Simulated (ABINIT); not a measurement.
# AgBr (Fm-3m) in ABINIT: a series of runs, part 2 of 2

ABINIT 10.8.3 (patched build). Earlier steps stand in the parts before.

**3. Single point, LDA**

Contents of run.abi:

```
# Pseudopotentials
pp_dirpath "./"
pseudos "Ag.LDA_PW-JTH.xml, Br.LDA_PW-JTH.xml"

# Structure
acell 7.6704078944 7.6704078944 7.6704078944
rprim
     0.0000000000     0.7071067812     0.7071067812
     0.7071067812     0.0000000000     0.7071067812
     0.7071067812     0.7071067812     0.0000000000
ntypat 2
znucl 47 35
natom 2
typat 1 2
xred
     0.0000000000     0.0000000000     0.0000000000
     0.5000000000     0.5000000000     0.5000000000

# Plane-wave basis
ecut 17.0
pawecutdg 34.0

# k points
kptopt 1
ngkpt 5 5 5
nshiftk 1
shiftk 0.0 0.0 0.0

# Exchange and correlation
ixc 7

# Bands and occupations
nband 13
occopt 3
tsmear 0.00183747

# SCF cycle
nstep 100
tolvrs 1.0e-9

# Output
iomode 3
prtwf 0
prteig 0
prtebands 0
enunit 2
prtden 1
prtvha 1
prtvclmb 1
prtpot 1
```

Potentials or basis: JTH PAW LDA v2.0.

On the command line:

```console
$ abinit run.abi > log 2>&1
```

run.abo:

```text
.Version 10.8.3 of ABINIT
 Symmetries : space group Fm -3 m (#225); Bravais cF (face-center cubic)
================================================================================
 Values of the parameters that define the memory need of the present run
     intxc =       0    ionmov =       0      iscf =      17    lmnmax =      18
     lnmax =       6     mgfft =      30  mpssoang =       3    mqgrid =    3001
     natom =       2  nloc_mem =       2    nspden =       1   nspinor =       1
    nsppol =       1      nsym =      48    n1xccc =       1    ntypat =       2
    occopt =       3   xclevel =       1
       mpw =        1074          nfft =       27000          nkpt =          10
 PAW method is used; the additional fine FFT grid is defined by:
   mgfftf=        45    nfftf =     91125
================================================================================
================================================================================

--------------------------------------------------------------------------------
------------- Echo of variables that govern the present computation ------------
--------------------------------------------------------------------------------
 -outvars: echo values of preprocessed input variables --------
            acell      7.6704078944E+00  7.6704078944E+00  7.6704078944E+00 Bohr
              amu      1.07868200E+02  7.99040000E+01
             ecut      1.70000000E+01 Hartree
           enunit           2
              ixc           7
         kptrlatt        5    0    0      0    5    0      0    0    5
          kptrlen      3.83520395E+01
            natom           2
            nband          13
            ngfft          30      30      30
          ngfftdg          45      45      45
             nkpt          10
            nstep         100
             nsym          48
           ntypat           2
           occopt           3
        pawecutdg      3.40000000E+01 Hartree
        prtebands           0
           prteig           0
           prtpot           1
         prtvclmb           1
           prtvha           1
            prtwf           0
            rprim      0.0000000000E+00  7.0710678120E-01  7.0710678120E-01
                       7.0710678120E-01  0.0000000000E+00  7.0710678120E-01
                       7.0710678120E-01  7.0710678120E-01  0.0000000000E+00
          spgroup         225
[... 161 lines left out ...]
      occupation numbers for kpt#   1
   2.00000    2.00000    2.00000    2.00000    2.00000    2.00000    2.00000    2.00000
   2.00000    0.06175    0.00000    0.00000    0.00000
 prteigrs : prtvol=0 or 1, do not print more k-points.

 Fermi (or HOMO) energy (eV) =   0.73222   Average Vxc (eV)= -10.49012
 Eigenvalues (   eV  ) for nkpt=  10  k points:
 kpt#   1, nband= 13, wtk=  0.00800, kpt=  0.0000  0.0000  0.0000 (reduced coord)
 -14.60371   -2.32682   -2.32682   -2.32527   -2.32527   -2.32527   -1.38935   -1.38935
  -1.38935    0.90454   10.41016   10.41016   10.41016
 prteigrs : prtvol=0 or 1, do not print more k-points.

--- !EnergyTerms
iteration_state     : {dtset: 1, }
comment             : Components of total free energy in Hartree
kinetic             :  1.50548588097898E+01
hartree             :  1.06475250081391E+01
xc                  : -1.81722726096415E+01
Ewald energy        : -4.36615410107452E+01
psp_core            :  3.90583769561146E+00
local_psp           : -2.75751004237522E+01
PAW spherical_terms :  7.73953646262000E+00
internal            : -5.20611560679787E+01
'-kT*entropy'       : -1.12115491123898E-05
total_energy        : -5.20611672795278E+01
total_energy_eV     : -1.41665653125986E+03
...

--- !EnergyTermsDC
iteration_state     : {dtset: 1, }
comment             : '"Double-counting" decomposition of free energy'
band_energy         : -2.36215096941777E+00
Ewald energy        : -4.36615410107452E+01
psp_core            :  3.90583769561146E+00
xc_dc               : -2.05236229634919E+01
PAW spherical_terms :  1.05803177648033E+01
internal            : -5.20611594832401E+01
'-kT*entropy'       : -1.12115491123898E-05
total_energy_dc     : -5.20611706947892E+01
total_energy_dc_eV  : -1.41665662419386E+03
...

--- !EnergyTermsWithPAWCore
iteration_state     : {dtset: 1, }
comment             : 'Components of total free energy, including PAW core contributions'
Total energy        : -7.91448256110662E+03
Total energy DC     : -7.91448256452188E+03
Total energy (eV)   : -2.15364041907353E+05
Total energy DC (eV): -2.15364042000287E+05
...

 Cartesian components of stress tensor (hartree/bohr^3)
  sigma(1 1)=  1.41282664E-04  sigma(3 2)=  0.00000000E+00
  sigma(2 2)=  1.41282664E-04  sigma(3 1)=  0.00000000E+00
  sigma(3 3)=  1.41282664E-04  sigma(2 1)=  0.00000000E+00

-Cartesian components of stress tensor (GPa)         [Pressure= -4.1567E+00 GPa]
- sigma(1 1)=  4.15667948E+00  sigma(3 2)=  0.00000000E+00
- sigma(2 2)=  4.15667948E+00  sigma(3 1)=  0.00000000E+00
- sigma(3 3)=  4.15667948E+00  sigma(2 1)=  0.00000000E+00

== END DATASET(S) ==============================================================
================================================================================

 -outvars: echo values of variables after computation  --------
            acell      7.6704078944E+00  7.6704078944E+00  7.6704078944E+00 Bohr
           etotal     -5.2061170695E+01
            fcart     -0.0000000000E+00 -0.0000000000E+00 -0.0000000000E+00
                      -0.0000000000E+00 -0.0000000000E+00 -0.0000000000E+00
            rprim      0.0000000000E+00  7.0710678120E-01  7.0710678120E-01
                       7.0710678120E-01  0.0000000000E+00  7.0710678120E-01
                       7.0710678120E-01  7.0710678120E-01  0.0000000000E+00
           strten      1.4128266373E-04  1.4128266373E-04  1.4128266373E-04
                       0.0000000000E+00  0.0000000000E+00  0.0000000000E+00
           xangst      0.0000000000E+00  0.0000000000E+00  0.0000000000E+00
                       2.8701499981E+00  2.8701499981E+00  2.8701499981E+00
             xred      0.0000000000E+00  0.0000000000E+00  0.0000000000E+00
                       5.0000000000E-01  5.0000000000E-01  5.0000000000E-01
 Calculation completed.
```

What came out:

| Property | Result |
| --- | --- |
| Free energy | -1416.6566 eV |
| Pressure | -4.2 GPa |
| Band gap on the k mesh | 0.51 eV, indirect (least direct gap 2.29 eV) |
| Valence electrons inside the program's atomic spheres | Ag 9.66; Br 4.88 |

Caveat: an odd mesh through Γ misses points on the zone boundary, where band edges often lie.

**4. Single point, LDA**

run.abi: that of step 3 with these lines changed.

```diff
@@ -5,3 +5,3 @@
 # Structure
-acell 7.6704078944 7.6704078944 7.6704078944
+acell 4.059005056 4.059005056 4.059005056 Angstrom
 rprim
@@ -24,3 +24,3 @@
 kptopt 1
-ngkpt 5 5 5
+ngkpt 3 3 3
 nshiftk 1
@@ -43,8 +43,5 @@
 prtwf 0
+prtden 0
 prteig 0
 prtebands 0
-enunit 2
-prtden 1
-prtvha 1
-prtvclmb 1
-prtpot 1
+enunit 1
```

On the command line:

```console
$ abinit run.abi > log 2>&1
```

Results (log left out):

```
Free energy                                           : -1416.5426 eV
Pressure                                              : -3.3 GPa
Band gap on the k mesh                                : 0.72 eV, indirect (least direct gap 2.24 eV)
Valence electrons inside the program's atomic spheres : Ag 9.65; Br 4.90
```

Levels at points of the mesh, in eV from the valence-band top:
```csv
k point,band 6,band 7,band 8,band 9,band 10,band 11,band 12,band 13
"(0.00, 0.00, 0.00)",-2.54,-1.52,-1.52,-1.52,0.72,10.23,10.23,10.23
```

Caveat: the k mesh is coarse (spacing up to 0.63 Å⁻¹), so the values aren't converged; an odd mesh through Γ misses points on the zone boundary, where band edges often lie. A hybrid or GW would open this gap; LDA tends to underestimate it.

**5. Overview**

```csv
level,potentials or basis,k mesh,mesh quality,gap on the mesh (eV),pressure (GPa)
PBEsol,JTH PAW PBE v2.0,10 × 10 × 10,not flagged,0.50,-1.6
LDA,JTH PAW LDA v2.0,5 × 5 × 5,not flagged,0.51,-4.2
LDA,JTH PAW LDA v2.0,3 × 3 × 3,coarse,0.72,-3.3
```

Alike in all rows: task single point; no spin polarisation; cell as given; cutoff (eV) 463; smearing fermi-dirac 0.05 eV.

Caveats: some runs use coarse meshes; an odd mesh through Γ misses points on the zone boundary, where band edges often lie (some runs); the PAW data sets were made with another functional, which shifts forces and pressure a little (some runs).

Absolute energies hang on the potentials; compare differences alone.
